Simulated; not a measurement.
A 2-atom cell of TlCl started from a crystallographic database, relaxed with r2SCAN+rVV10. Space group Pm-3m (No. 221), cubic; a = 3.794 Å in the conventional setting, 27.30 Å³ an atom. Tl has 8 Cl at 3.29 Å; Cl has 8 Tl at 3.29 Å.

The axes x, y and z are those of this cell:
```xyz
2
Lattice="3.7936 0.0000 0.0000 0.0000 3.7936 0.0000 0.0000 0.0000 3.7936" Properties=species:S:1:pos:R:3 pbc="T T T"
Tl    0.0000    0.0000    0.0000
Cl    1.8968    1.8968    1.8968
```

Unstrained: PBE gives a direct gap of 1.992 eV at X. The r2SCAN gap is direct at X: 2.418 eV. The HSE06 gap is direct at X: 2.736 eV. Meshes: PBE 6×6×6, r2SCAN 6×6×6, HSE06 4×4×4. Strains are changes of length per length, and xy shears are angles. After each strain the atoms were relaxed again with r2SCAN+rVV10 within the symmetry that the strain leaves, so tilts or polar shifts that break it weren't tested; points keep the names that they have in the unstrained zone. Spin-unpolarised throughout; all numbers are computed.

(1) Apply uniaxial +4.19 % along x, other directions held. How far does the gap move, against the unstrained cell?

(2) Apply xy shear, engineering strain (angle) -2.07 %. How far does the gap move, against the unstrained cell?

(3) Apply uniaxial -5.02 % along z, other directions held. How far does the gap move, against the unstrained cell?

(4) Apply isotropic -1.25 % on every length. How far does the gap move, against the unstrained cell?

(5) Order the strained cells by their HSE06 gap, smallest first.
A. isotropic -1.25 % on every length
B. uniaxial -5.02 % along z, other directions held
C. xy shear, engineering strain (angle) -2.07 %
D. uniaxial +4.19 % along x, other directions held

Results:

(1) PBE: the gap goes from 1.992 to 1.957 eV (-0.035 eV); it turns from direct (X) to indirect (X → X [(0, 1/2, 0)]); the X points, equivalent before, split by 73 meV, and the valence top lies at those like (1/2, 0, 0); the X points, equivalent before, split by 276 meV, and the conduction bottom lies at those like (0, 1/2, 0). r2SCAN: the gap goes from 2.418 to 2.376 eV (-0.042 eV); it turns from direct (X) to indirect (X → X [(0, 1/2, 0)]); the X points, equivalent before, split by 73 meV, and the valence top lies at those like (1/2, 0, 0); the X points, equivalent before, split by 290 meV, and the conduction bottom lies at those like (0, 1/2, 0). HSE06: the gap goes from 2.736 to 2.715 eV (-0.021 eV); it turns from direct (X) to indirect (X → X [(0, 1/2, 0)]); the X points, equivalent before, split by 75 meV, and the valence top lies at those like (1/2, 0, 0); the X points, equivalent before, split by 299 meV, and the conduction bottom lies at those like (0, 1/2, 0).

(2) PBE: the gap goes from 1.992 to 1.988 eV (-0.004 eV). r2SCAN: the gap goes from 2.418 to 2.414 eV (-0.004 eV). HSE06: the gap goes from 2.736 to 2.731 eV (-0.005 eV).

(3) PBE: the gap goes from 1.992 to 1.601 eV (-0.391 eV); it turns from direct (X) to indirect (X → X [(0, 0, 1/2)]); the X points, equivalent before, split by 72 meV, and the valence top lies at those like (0, 1/2, 0); the X points, equivalent before, split by 335 meV, and the conduction bottom lies at those like (0, 0, 1/2). r2SCAN: the gap goes from 2.418 to 2.021 eV (-0.397 eV); it turns from direct (X) to indirect (X → X [(0, 0, 1/2)]); the X points, equivalent before, split by 70 meV, and the valence top lies at those like (0, 1/2, 0); the X points, equivalent before, split by 349 meV, and the conduction bottom lies at those like (0, 0, 1/2). HSE06: the gap goes from 2.736 to 2.300 eV (-0.436 eV); it turns from direct (X) to indirect (X → X [(0, 0, 1/2)]); the X points, equivalent before, split by 65 meV, and the valence top lies at those like (0, 1/2, 0); the X points, equivalent before, split by 364 meV, and the conduction bottom lies at those like (0, 0, 1/2).

(4) PBE: the gap goes from 1.992 to 1.887 eV (-0.105 eV). r2SCAN: the gap goes from 2.418 to 2.316 eV (-0.102 eV). HSE06: the gap goes from 2.736 to 2.610 eV (-0.126 eV).

(5) B (2.30 eV), A (2.61 eV), D (2.72 eV), C (2.73 eV).

Spin-orbit coupling is left out; in compounds of Pb, Bi, Tl or Hg it can lower a gap by up to about 1 eV, split its edges or invert the bands.

The meshes of the hybrids are coarse, so their gaps aren't converged to the digits shown.

Wall-clock times with 2 atoms in the input: PBE single point (5 runs), 0.56 to 1.1 s each; r2SCAN single point (5 runs), 1.1 to 3.8 s each; HSE06 single point (5 runs), 9.4 to 14 s each. They ran on 4 threads of Arm Neoverse V2. Launch command: `dft run input.yaml --threads 4 --pin off --max-ram 4608MiB --backend cpu --events-out ev --progress --plain --runs-dir out`. The times give a sense of scale, and aren't a controlled comparison. The hosts were shared, and the program was a development build.
